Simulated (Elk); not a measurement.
**Volume dependence in Si by APW+lo**

```yaml
crystal:
  lattice:
    - [3.83132, 0.00000, 0.00000]
    - [-1.91566, 3.31802, 0.00000]
    - [0.00000, 0.00000, 6.33262]
  atoms:
    - { symbol: Si, position: [0.33333, 0.66667, 0.06301] }
    - { symbol: Si, position: [0.66667, 0.33333, 0.56301] }
    - { symbol: Si, position: [0.33333, 0.66667, 0.43699] }
    - { symbol: Si, position: [0.66667, 0.33333, 0.93699] }
```

Atom numbers follow the list: Si1, Si2, Si3, Si4.

The cell is the one relaxed in the Materials Project (mp-165), not relaxed further here; entries there can be hypothetical.

Theory: DFT, PBE, all-electron APW+lo, Dirac cores, scalar-relativistic bands (Elk 11.2.3 with local patches).

The runs use a Γ-centred 7×7×4 k mesh, Fermi–Dirac smearing of 0.0136 eV, R·Kmax = 8 on the mean sphere radius, lmax = 10, no spin polarisation; local orbitals for empty d or f shells were added to the species files; no run of a second program bears this one out, and levels, gaps and moments can depend on Elk's basis and start.

Sphere radii are held at Si 2.04 bohr in all runs.

```
             run  gap on the k mesh (eV)  sphere charge Si1 (e)  Vzz Si1 (10²¹ V/m²)
V/V(cell) = 0.94                       ?                 11.932                 0.47
V/V(cell) = 0.96                       ?                 11.911                 0.46
V/V(cell) = 0.98                    0.44                 11.892                 0.45
V/V(cell) = 0.99                    0.46                 11.883                 0.45
   V/V(cell) = 1                    0.48                 11.874                 0.44
V/V(cell) = 1.01                    0.50                 11.865                 0.44
V/V(cell) = 1.02                    0.52                 11.857                 0.43
V/V(cell) = 1.04                    0.56                 11.840                 0.43
V/V(cell) = 1.06                    0.59                 11.825                 0.42
```

(1) What belongs in the row "V/V(cell) = 0.94", column "gap on the k mesh (eV)"?

(2) Fill in "gap on the k mesh (eV)" for the row "V/V(cell) = 0.96".

## Answers

(1) 0.35.

(2) 0.40.

Cost: 9 timed runs behind this (inputs of 4 atoms) took 57 s to 2.2 min of wall time each (median 72 s), on one thread of Arm Neoverse V2 or Intel Xeon Platinum 8488C (Sapphire Rapids). Launch command: `OMP_NUM_THREADS=1 elk`. The hosts were shared, so the times are rough.
